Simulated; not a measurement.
**Stability of a relaxed cell of ZnAg**

Atoms and cell were relaxed at zero pressure (4.7 % in volume from the start). The relaxed cell:

```
Zn Ag
1.0
     3.18338    0.00000    0.00000
     0.00000    3.18338    0.00000
     0.00000    0.00000    3.18338
Zn Ag
1 1
Direct
  0.50000 0.50000 0.50000
  0.00000 0.00000 0.00000
```

Space group Pm-3m (No. 221); conventional cell a = 3.183 Å, b = 3.183 Å, c = 3.183 Å, α = 90.00°, β = 90.00°, γ = 90.00°.

Computed with plane-wave PAW DFT: PBE, 420 eV cutoff, 11×11×11 Γ-centred mesh, fermi-dirac occupations of width 0.112 eV. Spin: none; no U, no spin-orbit coupling.

Problem. What is its formation energy?

Solution. -0.047 eV an atom at 0 K against the elements' lowest computed crystals and the free molecules of gases, with no empirical correction.

Problem. Does it lie on the convex hull?

Solution. Among the phases that we computed and relaxed alike, the lowest mixture with other formulas is 40 % ZnAg3 + 60 % Zn2Ag (shares of atoms). The cell lies 16 meV an atom below it, too near to call.

The start was: a database entry at a slightly scaled volume.

Caveats: differences under 20 meV an atom lie within the error of meshes and cutoff; no moments were allowed, so a magnetic state may lie lower; the relaxation keeps the start's symmetry, so a distorted cell may lie lower.

The run behind this (2 atoms in its input) took 19 s (wall time) on 2 threads of Intel Xeon Platinum 8259CL (Skylake/Cascade Lake). Command: `dft run input.yaml --threads 2 --pin off --max-ram 3584MiB --backend cpu --events-out ev --progress --plain --runs-dir out`. The host was shared with other jobs. The program was a development build.
